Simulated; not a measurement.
**Point defect: N vacancy in AlN**

Theory: DFT PBE, scalar-relativistic, plane waves, PAW. (420 eV cutoff, 2×2×2 k-mesh, Gaussian smearing of 0.01 eV, collinear spin in charge 0, +2 alone)

Host crystal, relaxed:

```
Al N
1.0
     0.00000    2.20159    2.20159
     2.20159    0.00000    2.20159
     2.20159    2.20159    0.00000
Al N
1 1
Cartesian
  0.0000 0.0000 0.0000
  3.3024 3.3024 3.3024
```

Supercell of 32 atoms, rows in host cell vectors: 1 1 -3; -3 1 1; 1 1 1. Atoms relax at the host's cell, keeping the symmetry that the supercell leaves at the site. The cell is small, so energies carry finite-size errors of tenths of an eV. The host's Kohn–Sham gap is 3.31 eV. Atoms are taken from and returned to the elements' standard states. Charged cells are corrected for image charges with the computed static dielectric tensor (mean 8.7) and aligned with the host's potential at far atoms (alignment terms reach 0.74 eV; the program doubts the alignment in some charges, where it is up to 0.74 eV). No band-filling term is added, and the Fermi level counts from the host's valence band top.

Defect: N vacancy at (0.750, 0.750, 0.750) of the host cell.

Question: What is the formation energy of the neutral defect?

Answer: 5.49 eV.

Question: Does the neutral defect carry a moment, and how do its surroundings relax?

Answer: It changes the cell's moment by 0.25 μB (a fraction, from partly filled bands). The nearest neighbours before are 4 Al at 1.91 Å; after relaxation the atoms near the site are 4 Al at 1.95 Å; the largest move is 0.05 Å.

Question: Charges +2, +1, 0 were computed. Which is stable where in the gap?

Answer: Among the charges computed the stable one is +2 at the valence band top, changing to +1 at 0.25 eV, changing to 0 at 3.22 eV. In charge 0 the cell has partly filled bands: a level of the defect may be part filled, the carrier may sit in the host's bands, or levels may cross between the k points, so transitions that involve it are doubtful. Without the alignment that the program doubts, the level (+2/+1) would lie at -0.20 eV, outside the gap, so these runs don't decide whether the defect changes charge there. Levels between neighbouring charges: (+2/+1) 0.25 eV, (+1/0) 3.22 eV.

Cost: 4 runs of about 2.6 core-minutes in all, on Arm Neoverse V2 (shared hosts).